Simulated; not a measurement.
## KCaF₃: zone-centre modes

These are results of an electronic-structure code, DFT PBE, scalar-relativistic, plane waves, PAW, not measurements. The runs took a 420 eV cutoff, a Γ-centred 6×6×4 mesh and Gaussian smearing (0.05 eV). No spin polarisation.

The undisturbed cell (relaxed at this level; it needn't be the usual structure):

```xyz
10
Lattice="4.4780 0.0000 0.0000 0.0000 4.4780 0.0000 0.0000 0.0000 8.9561" Properties=species:S:1:pos:R:3 pbc="T T T"
K     2.2390    2.2390    2.2390
K     2.2390    2.2390    6.7170
Ca    0.0000    0.0000    0.0000
Ca    0.0000    0.0000    4.4780
F     0.0000    2.2390    4.4780
F     0.0000    2.2390    0.0000
F     0.0000    0.0000    2.2390
F     0.0000    0.0000    6.7170
F     2.2390    0.0000    4.4780
F     2.2390    0.0000    0.0000
```

Harmonic modes by finite displacements of 0.02 Å, without the LO–TO term. The cell doubles the primitive one, so its zone centre also holds the primitive cell's point q = (0, 0, 1/2).

(1) At this geometry, is the structure stable against these modes?

(2) List the wavenumbers in cm⁻¹.

Results:

(1) No: 5 modes are unstable, the strongest at 37i cm⁻¹.

(2) 37i, 37i, 37i, 17i, 17i, 0, 0, 0, 38, 38, 68, 68, 68, 87, 110, 114, 114, 146, 159, 159, 185, 185, 185, 338, 392, 392, 392, 392, 392, 425.

Cost: 1 run of about 3.3 core-minutes, on Arm Neoverse V1 (shared hosts).